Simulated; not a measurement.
# TiS2: one candidate of a structure search, part 3 of 3

The task: take a trial cell of TiS2 to zero force and stress.

DFT PBE, scalar-relativistic, plane waves, PAW. Earlier steps stand in the parts before.

### Step 4. Variant: mp_grid.grid [6, 6, 6]

input.yaml

```yaml
crystal:
  lattice:
    - [0.0, 4.915324999, 4.915324999]
    - [4.915324999, 0.0, 4.915324999]
    - [4.915324999, 4.915324999, 0.0]
  atoms:
    - { symbol: Ti, position: [0.625, 0.625, 0.125] }
    - { symbol: Ti, position: [0.625, 0.125, 0.625] }
    - { symbol: Ti, position: [0.125, 0.625, 0.625] }
    - { symbol: Ti, position: [0.625, 0.625, 0.625] }
    - { symbol: S, position: [0.8725283359, 0.8725283359, 0.8725283359] }
    - { symbol: S, position: [0.8675850077, 0.3774716641, 0.3774716641] }
    - { symbol: S, position: [0.3774716641, 0.3774716641, 0.8675850077] }
    - { symbol: S, position: [0.3774716641, 0.8675850077, 0.3774716641] }
    - { symbol: S, position: [0.3774716641, 0.3774716641, 0.3774716641] }
    - { symbol: S, position: [0.3824149923, 0.8725283359, 0.8725283359] }
    - { symbol: S, position: [0.8725283359, 0.3824149923, 0.8725283359] }
    - { symbol: S, position: [0.8725283359, 0.8725283359, 0.3824149923] }
basis:
  ecutwfc: 420
kpoints:
  mp_grid: { grid: [6, 6, 6] }
hamiltonian:
  xc: pbe
scf:
  occupations: { method: gaussian, width: 0.1 }
output:
  forces: true
  eigenvalues: true
  stress: true
```

Run with:

```bash
dft run input.yaml --threads 1 --pin off --max-ram 2560MiB --backend cpu --events-out ev --progress --plain --runs-dir out
```

What it wrote (excerpt; [...] marks lines left out):

```text
Warning: RAYON_NUM_THREADS=1 ignored (pool sized by the plan → 1); use --threads N
[...]
Pseudopotentials: kind: paw
Pseudopotential: Ti, paw, valence charge 12, recommended cutoff 420 eV (normal), Ti.paw
Pseudopotential: S, paw, valence charge 6, recommended cutoff 420 eV (normal), S.paw
Functional definition: PBE
[...]
Crystal: 12 atoms, lattice volume = 237.513 Å³
[...]
  atom   5  S      0.00226696     0.00226696     0.00226696
  atom   6  S     -0.00226696     0.00226696     0.00226696
  atom   7  S      0.00226696     0.00226696    -0.00226696
  atom   8  S      0.00226696    -0.00226696     0.00226696
[...]
--- Stress (GPa, compression-positive) ---
       -0.040361       0.000000      -0.000000
        0.000000      -0.040361       0.000000
        0.000000      -0.000000      -0.040361
  P = ⅓ Tr σ = -0.0404 GPa (-0.404 kbar)
--- Band table (eV; the first three rows and the last of 16) ---
[...]
```

It took 7.3 s on 1 thread of Intel Xeon 6975P-C (Granite Rapids), shared host; peak memory 0.61 GiB.

```tsv
run	ending	energy change	pressure (GPa)	gap (eV)	force (eV/Å)	cycles	time
step 3	converged	0	0.0	0.00	0.00	-	64 s
variant	converged	+0.1 meV/atom	0.0	0.00	0.00	7	7.3 s
```

Changing the k-point mesh hardly moves the energy: +0.1 meV/atom.

### Step 5. Summary of results

This closing draws on all 3 parts. Changes of volume or cell count from the first structure of part 1.

| quantity | value |
| --- | --- |
| symmetry at the end (tolerance 0.05 Å) | space group Fd-3m (No. 227) |
| conventional cell | a = 9.831 Å, b = 9.831 Å, c = 9.831 Å, α = 90.00°, β = 90.00°, γ = 90.00° |
| volume | 19.79 Å³/atom |
| energy over the elements | -1.28 eV/atom |
| gap on the mesh | none (metal) |

What this shows: The space group Fd-3m (No. 227) is kept, and the volume per atom grows by 0.7 % from the first guess. It lies below the elements, which doesn't yet make it stable: competing phases were not computed in this session. No finished test with a distortion of lower symmetry is shown, so the end may be a saddle point. Other magnetic orders were not searched.
